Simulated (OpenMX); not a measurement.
NaMgF3:

```
Mg Na F
1.0
     3.95084    0.00000    0.00000
     0.00000    3.95084    0.00000
     0.00000    0.00000    3.95084
Mg Na F
1 1 3
Cartesian
  1.9754 1.9754 1.9754
  0.0000 0.0000 0.0000
  0.0000 1.9754 1.9754
  1.9754 0.0000 1.9754
  1.9754 1.9754 0.0000
```

The cell comes from a database or a generator and needn't be the stable form of this composition.

| Property | Result |
| --- | --- |
| Program | OpenMX 3.8.5 |
| Task | single point |
| Functional | PBE |
| Potentials or basis | OpenMX 2013 PBE set, Mg7.0-s3p2d1, Na9.0-s3p2d1, F6.0-s2p2d1, grid cutoff 500 Ry |
| k mesh | 7 × 7 × 7 |
| Occupations | fermi-dirac, width 0.05 eV |
| Spin | no spin polarisation |

On this cell: pressure 1.0 GPa; largest force zero by symmetry; band gap on the k mesh 6.19 eV, indirect (least direct gap 6.57 eV).

The same run follows on a disturbed copy (atoms moved at random, drawn with an rms of 0.05 Å):

```
Mg Na F
1.0
     3.95084    0.00000    0.00000
     0.00000    3.95084    0.00000
     0.00000    0.00000    3.95084
Mg Na F
1 1 3
Direct
  0.48211 0.50057 0.51662
  0.00807 0.00638 0.99563
  0.99512 0.50027 0.50650
  0.50639 0.99841 0.49856
  0.50314 0.50818 0.99693
```

Question: What changes?

Answer: The energy moves by +12.6 meV/atom; pressure 1.4 GPa; largest force 1.131 eV/Å; band gap on the k mesh 6.16 eV, indirect (least direct gap 6.55 eV).

Forces on the atoms (eV/Å):
```
Mg   0.691 -0.033 -0.895
Na  -0.109 -0.032  0.049
F   -0.281 -0.049 -0.004
F   -0.169  0.193  0.034
F   -0.139 -0.086  0.822
```

Caveats: an odd mesh through Γ misses points on the zone boundary, where band edges often lie; the basis of atomic orbitals isn't converged, which shifts pressures, moduli and gaps.

Time and hardware: two timed runs behind this (PBE single point; inputs of 5 atoms) took 3.4 min of wall time each, on one thread of Arm Neoverse V2. Launch command: `openmx NaMgF3.dat -nt 1 > NaMgF3.std`. The hosts were shared with other jobs.
